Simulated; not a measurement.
**What strain does to MoSe2 (R3m)**

A 3-atom cell of MoSe2 (R3m) from a materials database, relaxed with r2SCAN+rVV10. The symmetry is R3m (No. 160, trigonal); conventional cell a = 3.308 Å, c = 19.599 Å, 20.64 Å³ an atom. Mo is surrounded by 6 Se at 2.53 Å; Se is surrounded by 3 Mo at 2.53 Å.

The axes x, y and z are those of this cell:
```yaml
crystal:
  lattice:
    - [1.65416, 0.95503, 6.53316]
    - [-1.65416, 0.95503, 6.53316]
    - [0.00000, -1.91005, 6.53316]
  atoms:
    - { symbol: Mo, position: [0.66680, 0.66680, 0.66680] }
    - { symbol: Se, position: [0.41792, 0.41792, 0.41792] }
    - { symbol: Se, position: [0.24895, 0.24895, 0.24895] }
```

Unstrained: PBE gives an indirect gap of 0.904 eV, from T to Γ–S₀ (0.55 of the way from Γ); the least direct gap is 1.460 eV at k = (-0.163, 0.163, -1/2). The r2SCAN gap is indirect, 1.020 eV (T to Γ–S₀ (0.55 of the way from Γ)), below the direct gap of 1.553 eV at k = (-0.163, 0.163, -1/2). HSE06 gives an indirect gap of 1.408 eV, from T to Γ–S₀ (0.55 of the way from Γ); the least direct gap is 1.896 eV at k = (1/6, -1/2, -1/6). Meshes: PBE 10×10×10, r2SCAN 10×10×10, HSE06 6×6×6. Strains are changes of length per length, and xy shears are angles. After each strain the atoms were relaxed again with r2SCAN+rVV10 within the symmetry that the strain leaves, so tilts or polar shifts that break it weren't tested; points keep the names that they have in the unstrained zone. Calculated for a static, non-magnetic cell.

Changes of the least gap in eV (an overlap counts as a negative gap):

| strain | volume change (%) | space group | PBE | r2SCAN | HSE06 |
| --- | --- | --- | --- | --- | --- |
| uniaxial +5.17 % along z | +5.2 | R3m | +0.226 | +0.228 | +0.257 |
| isotropic +3.98 % on every length | +12.4 | R3m | -0.350 | -0.415 | -0.468 |
| xy shear, engineering strain (angle) -2.97 % | 0.0 | P1 | -0.006 | -0.008 | -0.006 |
| epitaxial -4.98 % in the xy plane, free normal strain +3.35 % | -6.7 | R3m | +0.089 | +0.128 | +0.094 |

Uniaxial +5.17 % along z, other directions held. HSE06: the gap goes from 1.408 to 1.665 eV (+0.257 eV); the edges go from T → Γ–S₀ (0.55) to T → Γ–S₀ (0.54). Stress change with PBE, compression positive: xx -0.54, yy -0.54, zz -1.39 GPa.

Isotropic +3.98 % on every length. HSE06: the gap goes from 1.408 to 0.940 eV (-0.468 eV); the edges go from T → Γ–S₀ (0.55) to T → (1/6, 1/2, -1/6). Stress change with PBE, compression positive: xx -7.65, yy -7.65, zz -2.05 GPa.

Xy shear, engineering strain (angle) -2.97 %. HSE06: the gap goes from 1.408 to 1.402 eV (-0.006 eV); the edges go from T → Γ–S₀ (0.55) to T → (0.190, 0, -0.185). Stress change with PBE, compression positive: xx +0.05, yy +0.17, zz -0.01, xy +1.95, xz +0.10 GPa.

Epitaxial -4.98 % in the xy plane, free normal strain +3.35 %. HSE06: the gap goes from 1.408 to 1.502 eV (+0.094 eV); the edges go from T → Γ–S₀ (0.55) to (0.154, 0.484, -0.188) → Γ–S₀ (0.55). Stress change with PBE, compression positive: xx +12.68, yy +12.68, zz +0.73 GPa.

Spin-orbit coupling is left out.

Where an edge lies off the special points, it is a point of the mesh or the k point where a search put PBE's edge or least direct gap, reused for the other functionals, whose own edges may lie a little apart.

Coordinates of k points refer to the reciprocal vectors of the primitive cell of the runs.

Wall-clock times with 3 atoms in the input: PBE single point (5 runs), 6 to 32 s each; r2SCAN single point (5 runs), 16 to 69 s each; HSE06 single point (5 runs), 3.6 to 7.5 min each. They ran on 4 threads of Intel Xeon at 2.5 GHz (Skylake/Cascade Lake). Launch command: `dft run input.yaml --threads 4 --pin off --max-ram 4608MiB --backend cpu --events-out ev --progress --plain --runs-dir out`. Each time covers all that its run computed. The hosts were shared, so the times are rough. The program was a development build.
